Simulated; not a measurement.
## HfCo2, one cell by several methods

```
Hf Co
1.0
     0.00000    3.44900    3.44900
     3.44900    0.00000    3.44900
     3.44900    3.44900    0.00000
Hf Co
2 4
Direct
  0.50000 0.50000 0.50000
  0.75000 0.75000 0.75000
  0.12500 0.12500 0.12500
  0.62500 0.12500 0.12500
  0.12500 0.12500 0.62500
  0.12500 0.62500 0.12500
```

Atom numbers follow the list: Hf1, Hf2, Co3, Co4, Co5, Co6.

The cell is COD entry 1524140, as deposited and not checked against the literature; nothing was relaxed.

The magnetic state is the one reached from the start moments; no search over orders was made, so it needn't be the ground state.

No spin–orbit coupling, which matters for the heavy atoms here.

Methods: DFT, PBE, PAW with the program's default frozen-core files, scalar-relativistic; DFT, PBE, all-electron PAW with datasets made for the crystal, scalar-relativistic; DFT, PBE, all-electron LAPW, scalar-relativistic.

For PAW: a Γ-centred 7×7×7 k mesh, Fermi–Dirac smearing of 0.05 eV, cutoff 420 eV, spin-polarised from start moments Co3 2, Co4 2, Co5 2, Co6 2 μB. The crystal-made all-electron datasets (AE datasets) take a cutoff of 400 eV at this cell. LAPW targets a basis error of 1 meV/atom. The runs share mesh, smearing and spin set-up. Plane-wave (PAW) pressures include the program's estimate of the Pulay term.

Stress and pressure are positive in compression.

No spin–orbit coupling: at heavy atoms the gradients can be off by tens of per cent for that reason.

In a metal, gradients converge slowly with the k mesh: the values move by tens of per cent from one mesh to another, at times in sign, so only the comparison on one mesh counts.

Levels count from the Fermi level.

```json
{"quantity": "pressure (GPa)", "PAW": "-0.96", "AE datasets": "-0.95", "LAPW": "-0.95"}
{"quantity": "moment of the cell (μB)", "PAW": "?", "AE datasets": "2.584", "LAPW": "2.583"}
{"quantity": "highest filled spin-up level at X (eV)", "PAW": "?", "AE datasets": "-0.407", "LAPW": "-0.407"}
{"quantity": "lowest empty spin-up level at X (eV)", "PAW": "1.274", "AE datasets": "1.267", "LAPW": "1.267"}
{"quantity": "highest filled spin-up level at Γ (eV)", "PAW": "-0.585", "AE datasets": "-0.586", "LAPW": "-0.586"}
{"quantity": "lowest empty spin-up level at Γ (eV)", "PAW": "0.216", "AE datasets": "0.212", "LAPW": "0.212"}
{"quantity": "field gradient Vzz at Co3 (10²¹ V/m²)", "PAW": "-2.02", "AE datasets": "?", "LAPW": "–"}
```

Fill in "AE datasets" for the row "field gradient Vzz at Co3 (10²¹ V/m²)".

-1.89.

Fill in "PAW" for the row "moment of the cell (μB)".

2.567.

Give the missing entry: row "highest filled spin-up level at X (eV)", column "PAW".

-0.399.

Run times: 3 timed runs behind this (inputs of 6 atoms) took 37 s to 2.6 min of wall time each, on 2 threads (processor not recorded). The program was a development build.
